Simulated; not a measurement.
Fe, 2 atoms in the cell. The typed cell holds 2 atoms: a = 2.415 Å, b = 2.647 Å, c = 4.273 Å, α = 89.96°, β = 89.90°, γ = 63.01°. This isn't the form of Fe at room conditions, which is bcc.

| Quantity | Value |
| --- | --- |
| Program | unnamed code |
| Task | single point |
| Functional | PBEsol |
| Potentials or basis | built-in PAW |
| Cutoff | 420 eV (not typed: the program's choice for these potentials) |
| k mesh | 10 × 9 × 5 |
| Occupations | fermi-dirac, width 0.05 eV |
| Spin | collinear spin, ferromagnetic start |
| Starting moments | [0.75, 0.75] μB |
| Fixed moment | 1.5 μB |

Potentials or basis: built-in PAW.

Run with:

```sh
$ dft run input.yaml --threads 2 --pin off --max-ram 5632MiB --backend cpu --events-out ev --progress --plain --runs-dir out
```

Hardware: 2 threads of Arm Neoverse V2, on a shared host.

How long does it take, and how much memory?

Run time: 7.6 s on 2 threads of Arm Neoverse V2, on a shared host, peak memory 0.43 GiB. Counts: scf iterations 11, plane waves 467, k points 226, bands 21.
